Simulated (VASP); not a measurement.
**CaH2O2 (strained measured structure): a PBE single-point calculation in VASP**

INCAR

```
ENCUT = 520
NELM = 120
LWAVE = .FALSE.
NBANDS = 20
NSW = 0
ISMEAR = -1
SIGMA = 0.02
IBRION = -1
LCHARG = .TRUE.
EDIFF = 1E-7
LREAL = .FALSE.
PREC = Accurate
ISIF = 2
LASPH = .TRUE.
LELF = .TRUE.
GGA = PE
```

KPOINTS

```
KPOINTS created by Atomic Simulation Environment
0
Gamma
12 12 6
0 0 0
```

KPOINTS_OPT

```
special points
6
Reciprocal
0.0000000000 0.0000000000 0.0000000000 1
0.5000000000 0.0000000000 0.0000000000 1
0.3333333333 0.3333333333 0.0000000000 1
0.0000000000 0.0000000000 0.5000000000 1
0.5000000000 0.0000000000 0.5000000000 1
0.3333333333 0.3333333333 0.5000000000 1
```

POSCAR

```
Ca H  O
 1.0000000000000000
     3.5676648940000000    0.0000000000000000    0.0000000000000000
    -1.7838324470000000    3.2080234973000001    0.0000000000000000
     0.0000000000000000    0.0000000000000000    4.7628982079000002
 Ca  H   O
   1   2   2
Cartesian
 -0.0000000000000000  0.0000000000000000  0.0000000000000000
 -0.0000000000000002  2.1256712891761369  2.6767620954815650
  1.7838324470000000  1.0823522081238628  2.0861361124184352
 -0.0000000000000002  2.1189293482086340  3.6406168554446565
  1.7838324470000000  1.0890941490913655  1.1222813524553434
```

VASP ran with the recommended PBE PAW datasets (24 valence electrons in the cell).

Command

```
mpirun -np 1 vasp_std
```

From OUTCAR

```
k-points           NKPTS =    242   k-points in BZ     NKDIM =    242   number of bands    NBANDS=     20

   NELECT =      24.0000    total number of electrons

   dimension x,y,z NGX =    28 NGY =   28 NGZ =   36
   dimension x,y,z NGXF=    56 NGYF=   56 NGZF=   72

  energy-cutoff  :      520.00
  volume of cell :       54.51
      direct lattice vectors                 reciprocal lattice vectors
     3.567664894  0.000000000  0.000000000     0.280295384  0.155859208  0.000000000
    -1.783832447  3.208023497  0.000000000     0.000000000  0.311718415  0.000000000
     0.000000000  0.000000000  4.762898208     0.000000000  0.000000000  0.209956198

 k-points in reciprocal lattice and weights: KPOINTS created by Atomic Simulation Env
   0.00000000  0.00000000  0.00000000       0.001
   0.08333333 -0.00000000  0.00000000       0.005
   0.16666667 -0.00000000  0.00000000       0.005
   0.25000000 -0.00000000  0.00000000       0.005
   0.33333333 -0.00000000  0.00000000       0.005
   0.41666667 -0.00000000  0.00000000       0.005
   0.50000000 -0.00000000  0.00000000       0.002
   0.00000000  0.08333333  0.00000000       0.002
   ...

 E-fermi :   0.2123

 k-point     1 :       0.0000    0.0000    0.0000
  band No.  band energies     occupation
      1     -37.4578      2.00000
      2     -18.9466      2.00000
      3     -18.3645      2.00000
      4     -18.3631      2.00000
      5     -17.6857      2.00000
      6     -16.5361      2.00000
      7      -5.7003      2.00000
      8      -3.6783      2.00000
      9      -1.4801      2.00000
     10      -1.4055      2.00000
     11      -0.3233      2.00000
     12      -0.2216      2.00000
     13       3.9150      0.00000
     14       7.2442      0.00000
     15       7.5453      0.00000
     16       7.7327      0.00000
     17       8.0336      0.00000
     18       9.3249      0.00000
     19       9.4158      0.00000
     20      13.0150      0.00000

 k-point     2 :       0.0833   -0.0000    0.0000
  band No.  band energies     occupation
      1     -37.4554      2.00000
      2     -18.9269      2.00000
      3     -18.4750      2.00000
      4     -18.3685      2.00000
      5     -17.5706      2.00000
      6     -16.5687      2.00000
      7      -5.6461      2.00000
      8      -3.7260      2.00000
      9      -1.4576      2.00000
     10      -1.3915      2.00000
     11      -0.4352      2.00000
     12      -0.3153      2.00000
     13       4.1314      0.00000
     14       7.2158      0.00000
     15       7.2386      0.00000
     16       7.6486      0.00000
     17       8.5852      0.00000
     18       9.3593      0.00000
     19       9.4973      0.00000
     20      13.0293      0.00000

 k-point     3 :       0.1667   -0.0000    0.0000
  band No.  band energies     occupation
      1     -37.4489      2.00000
      2     -18.8744      2.00000
      3     -18.6825      2.00000
      4     -18.3826      2.00000
      5     -17.3506      2.00000
      6     -16.6563      2.00000
      7      -5.4954      2.00000
      8      -3.8542      2.00000
      9      -1.3999      2.00000
     10      -1.3634      2.00000
     11      -0.8213      2.00000
     12      -0.4176      2.00000
     13       4.6613      0.00000
     14       6.7794      0.00000
     15       7.2090      0.00000
     16       7.8211      0.00000
     17       9.0761      0.00000
     18       9.4368      0.00000
     19       9.9106      0.00000
     20      13.0228      0.00000

 k-point     4 :       0.2500   -0.0000    0.0000
  band No.  band energies     occupation
      1     -37.4400      2.00000
      2     -18.9204      2.00000
      3     -18.7573      2.00000
      4     -18.4016      2.00000
      5     -17.1557      2.00000
      6     -16.7590      2.00000
      7      -5.2793      2.00000
      8      -4.0295      2.00000
      9      -1.4737      2.00000
     10      -1.3082      2.00000
     11      -1.1346      2.00000
     12      -0.5454      2.00000
     13       5.2918      0.00000
     14       6.4673      0.00000
     15       7.2025      0.00000
     16       8.0861      0.00000
     17       9.3505      0.00000
     18       9.5499      0.00000
     19      10.4745      0.00000
     20      12.6574      0.00000

 k-point     5 :       0.3333   -0.0000    0.0000
  band No.  band energies     occupation
      1     -37.4311      2.00000
      2     -19.0795      2.00000
      3     -18.6632      2.00000
      4     -18.4203      2.00000
      5     -17.1078      2.00000
      6     -16.7680      2.00000
      7      -5.0385      2.00000
      8      -4.2206      2.00000
      9      -1.8194      2.00000
     10      -1.2178      2.00000
     11      -1.1328      2.00000
     12      -0.6851      2.00000
     13       5.7564      0.00000
     14       6.3722      0.00000
     15       7.2626      0.00000
     16       8.3802      0.00000
     17       9.4881      0.00000
     18       9.6814      0.00000
     19      10.6703      0.00000
     20      12.3628      0.00000

 k-point     6 :       0.4167   -0.0000    0.0000
  band No.  band energies     occupation
      1     -37.4246      2.00000
      2     -19.1855      2.00000
      3     -18.5770      2.00000
      4     -18.4333      2.00000
      5     -17.1824      2.00000
      6     -16.6921      2.00000
      7      -4.8082      2.00000
      8      -4.4099      2.00000
      9      -2.0881      2.00000
     10      -1.1319      2.00000
     11      -1.0764      2.00000
     12      -0.8150      2.00000
     13       5.7570      0.00000
     14       6.7064      0.00000
     15       7.3646      0.00000
     16       8.6186      0.00000
     17       9.3115      0.00000
     18       9.7759      0.00000
     19      10.7048      0.00000
     20      12.3746      0.00000

 k-point     7 :       0.5000   -0.0000    0.0000
  band No.  band energies     occupation
      1     -37.4222      2.00000
      2     -19.2221      2.00000
      3     -18.5418      2.00000
      4     -18.4374      2.00000
      5     -17.2229      2.00000
      6     -16.6570      2.00000
      7      -4.6206      2.00000
      8      -4.5815      2.00000
      9      -2.1842      2.00000
     10      -1.0930      2.00000
     11      -1.0345      2.00000
     12      -0.8880      2.00000
     13       5.7064      0.00000
     14       6.9069      0.00000
     15       7.4345      0.00000
     16       8.7112      0.00000
     17       9.1197      0.00000
     18       9.8146      0.00000
     19      10.7567      0.00000
     20      12.3940      0.00000

 k-point     8 :       0.0000    0.0833    0.0000
  band No.  band energies     occupation
      1     -37.4557      2.00000
      2     -18.9291      2.00000
      3     -18.4705      2.00000
      4     -18.3686      2.00000
      5     -17.5750      2.00000
      6     -16.5650      2.00000
      7      -5.6500      2.00000
      8      -3.7214      2.00000
      9      -1.4616      2.00000
     10      -1.3847      2.00000
     11      -0.4869      2.00000
     12      -0.2513      2.00000
     13       4.1250      0.00000
     14       7.0874      0.00000
     15       7.3143      0.00000
     16       7.7893      0.00000
     17       8.4618      0.00000
     18       9.4288      0.00000
     19       9.4314      0.00000
     20      13.0229      0.00000

 k-point     9 :       0.0833    0.0833    0.0000
  band No.  band energies     occupation
      1     -37.4516      2.00000
      2     -18.8938      2.00000
      3     -18.6177      2.00000
      4     -18.3827      2.00000
      5     -17.4158      2.00000
      6     -16.6219      2.00000
      7      -5.5512      2.00000
      8      -3.8050      2.00000
      9      -1.4260      2.00000
     10      -1.3557      2.00000
     11      -0.7401      2.00000
     12      -0.3346      2.00000
     13       4.4919      0.00000
     14       6.8846      0.00000
     15       7.1615      0.00000
     16       7.8754      0.00000
     17       8.8602      0.00000
     18       9.4565      0.00000
     19       9.7132      0.00000
     20      13.0225      0.00000

 k-point    10 :       0.1667    0.0833    0.0000
  band No.  band energies     occupation
      1     -37.4441      2.00000
      2     -18.8394      2.00000
      3     -18.7940      2.00000
      4     -18.4088      2.00000
      5     -17.2106      2.00000
      6     -16.7201      2.00000
      7      -5.3718      2.00000
      8      -3.9516      2.00000
      9      -1.3654      2.00000
     10      -1.3421      2.00000
     11      -1.1113      2.00000
     12      -0.4553      2.00000
     13       5.0644      0.00000
     14       6.6521      0.00000
     15       7.0501      0.00000
     16       8.0653      0.00000
     17       9.1585      0.00000
     18       9.5513      0.00000
     19      10.2458      0.00000
     20      12.8804      0.00000

 ...

  Total        0.5632274     -0.3947423      1.6154311      0.0000000     -0.0046184      0.0000000
  in kB       16.5539429    -11.6019592     47.4794979      0.0000000     -0.1357418      0.0000000
  external PRESSURE =      17.4771605 kB  Pullay stress =       0.0000000 kB

 POSITION                                       TOTAL-FORCE (eV/Angst)
 -----------------------------------------------------------------------------------
      0.00000      0.00000      0.00000        -0.000000      0.000000      0.000000
      0.00000      2.12567      2.67676        -0.000000      0.000769     -0.480830
      1.78383      1.08235      2.08614         0.000000     -0.000769      0.480830
      0.00000      2.11893      3.64062        -0.000000     -0.004410      0.393787
      1.78383      1.08909      1.12228         0.000000      0.004410     -0.393787
 -----------------------------------------------------------------------------------
    total drift:                                0.000000      0.000000     -0.000000

  FREE ENERGIE OF THE ION-ELECTRON SYSTEM (eV)
  ---------------------------------------------------
  free  energy   TOTEN  =       -28.0399867633 eV

  energy  without entropy=      -28.0399867633  energy(sigma->0) =      -28.03998676
```

```
gap between bands v and c : 4.14 eV
least direct gap          : 4.14 eV
pressure                  : 1.7 GPa
largest force             : 0.48 eV/Å
```

Band v is the last that the valence electrons fill when counted band by band, and c is the next.

The run took about 3.2 min on one core of a shared host (Intel Xeon Platinum 8488C) and held 0.5 GiB at most.
